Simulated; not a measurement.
SrGa2 under changes of volume

One of the cells (25.717 Å³/atom); the others are scaled copies at fixed shape and fractional positions:

```
Sr Ga
1.0
     4.30786    0.00000    0.00000
    -2.15393    3.73072    0.00000
     0.00000    0.00000    4.80054
Sr Ga
1 2
Direct
  0.00000 0.00000 0.00000
  0.66667 0.33333 0.50000
  0.33333 0.66667 0.50000
```

The cell comes from a database or a generator and needn't be the stable form of this composition.

* Program: an electronic-structure code
* Functional: PBE
* Potentials or basis: built-in PAW
* Cutoff: 420 eV (not typed: the program's choice for these potentials)
* k mesh: 7 × 7 × 6
* Occupations: fermi-dirac, width 0.05 eV
* Spin: no spin polarisation

```csv
volume (Å³/atom),energy over the lowest point (meV/atom),pressure (GPa)
24.174,?,?
24.688,15.97,3.3
25.203,7.32,2.1
25.717,2.11,1.1
26.231,0.00,0.2
26.746,0.67,-0.6
27.260,3.83,-1.3
```

What does the run at 24.174 Å³/atom give?

Energy over the lowest point 28.45 meV/atom; pressure 4.5 GPa.

Worked out: A Birch-Murnaghan fit of order 3 (a polynomial in V^(-2/3)) to the other rows has its minimum at 26.36 Å³/atom with B0 = V·E''(V) = 43 GPa and B' = 4.4 at fixed shape and positions, which overstates the stiffness. It gives 28.44 meV/atom at 24.174 Å³/atom, against the run's 28.45, and -dE/dV = 4.5 GPa, against 4.5.

Energies are extrapolated to zero smearing.

Run times: 7 timed runs behind this (PBE single point; inputs of 3 atoms) took 1.7 to 3.1 s of wall time each (median 2.3 s), on 2 threads of Arm Neoverse V1. Launch command: `dft run input.yaml --threads 2 --pin off --max-ram 5120MiB --backend cpu --events-out ev --progress --plain --runs-dir out`. The hosts were shared with other jobs. The program was a development build.
